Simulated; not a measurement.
**BaSi2: equation of state with PBE**

The system is BaSi2.

```
Ba Si
1.0
     4.06203    0.00000    0.00000
    -2.03101    3.51782    0.00000
     0.00000    0.00000    5.40911
Ba Si
1 2
Direct
  0.00000 0.00000 0.00000
  0.33333 0.66667 0.43576
  0.66667 0.33333 0.56424
```

The cell is a database's computed one.

```
Program             : unnamed code
Task                : equation of state
Functional          : PBE
Potentials or basis : built-in PAW
Cutoff              : 420 eV
Density cutoff      : 1680 eV
k mesh              : 8 × 8 × 5
Occupations         : fermi-dirac, width 0.05 eV
Spin                : no spin polarisation
```

```
Equilibrium volume                        : 25.62 Å³/atom
Bulk modulus at fixed shape and positions : 53 GPa
Pressure derivative of the bulk modulus   : 5.2 (rough: it moves with the points fitted)
```

Energy against volume, from the lowest point:
```
volume (Å³/atom)  energy (meV/atom)
          24.219              14.16
          24.734               5.40
          25.249               0.82
          25.764               0.00
          26.280               2.54
          26.795               8.01
          27.310              15.99
```

All runs of the series together: 9.2 s on 2 threads of Arm Neoverse V2, on a shared host.

Caveat: the cell was scaled at fixed shape and fractional positions, which overstates the stiffness of a crystal with free parameters, most of all of layers and chains. Spin-orbit coupling is left out, which matters for the levels of Ba.
